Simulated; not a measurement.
P:

```xyz
4
Lattice="1.6477 -5.4650 0.0000 1.6477 5.4650 0.0000 0.0000 0.0000 4.5436" Properties=species:S:1:pos:R:3 pbc="T T T"
P     1.6477   -4.4173    2.6754
P     1.6477    4.4173    1.8683
P     1.6477   -1.0477    0.4035
P     1.6477    1.0477    4.1401
```

```yaml
Program: an electronic-structure code
Task: relaxation of cell and atoms
Functional: BLYP
Potentials_or_basis: built-in PAW
Cutoff: "420 eV (not typed: the program's choice for these potentials)"
k_mesh: 8 × 8 × 6
Occupations: fermi-dirac, width 0.05 eV
Spin: no spin polarisation
```

At the start: volume 20.46 Å³/atom.

Question: Where does the relaxation end?

Answer: It ends after 32 steps and the volume is 34.52 Å³/atom (+68.7 %); space group Cmce (No. 64, to 0.05 Å).

The path:
```csv
step,energy change (eV),largest force (eV/Å),volume (Å³)
1,0.0000,0.4658,81.83
2,-0.1469,0.4045,91.70
3,-0.1923,0.0928,96.63
4,-0.1981,0.0391,98.67
5,-0.2003,0.0088,99.90
6,-0.2003,0.0031,100.23
7,-0.2178,0.0055,100.23
8,-0.2252,0.0290,103.82
9,-0.2287,0.0144,107.47
10,-0.2306,0.0074,109.69
11,-0.2303,0.0157,111.42
12,-0.2304,0.0090,111.19
13,-0.2305,0.0005,111.15
14,-0.2366,0.0013,111.15
15,-0.2395,0.0207,114.59
16,-0.2412,0.0295,119.06
17,-0.2414,0.0012,119.73
18,-0.2408,0.0144,122.20
19,-0.2411,0.0081,121.28
20,-0.2412,0.0037,121.26
21,-0.2454,0.0045,121.26
22,-0.2463,0.0055,122.83
23,-0.2477,0.0149,127.23
24,-0.2471,0.0304,131.45
25,-0.2477,0.0074,129.94
26,-0.2476,0.0019,130.23
27,-0.2476,0.0005,130.40
28,-0.2505,0.0004,130.40
29,-0.2514,0.0043,134.01
30,-0.2512,0.0255,138.44
31,-0.2514,0.0060,138.09
32,-0.2532,0.0059,138.09
```

Final structure:
```yaml
crystal:
  lattice:
    - [1.67921, -8.44475, 0.00000]
    - [1.67921, 8.44475, 0.00000]
    - [0.00000, 0.00000, 4.86898]
  atoms:
    - { symbol: P, position: [0.93746, 0.06254, 0.59585] }
    - { symbol: P, position: [0.06254, 0.93746, 0.40415] }
    - { symbol: P, position: [0.56254, 0.43746, 0.09585] }
    - { symbol: P, position: [0.43746, 0.56254, 0.90415] }
```

Caveat: the volume moved by over 15 %; the plane-wave basis is chosen anew once the cell has moved, so the energies of steps on either side of that aren't comparable; the PAW data sets come from PBE, with cores solved anew for the run's functional, which leaves a small shift of forces and pressure.

Timing: the BLYP cell relaxation behind this (4 atoms in its input) took 4.4 min on 2 threads of Intel Xeon at 2.5 GHz (Skylake/Cascade Lake), with a peak memory of 0.56 GiB. Command: `dft run input.yaml --threads 2 --pin off --max-ram 5632MiB --backend cpu --events-out ev --progress --plain --runs-dir out`. The host was shared with other jobs. The program was a development build.
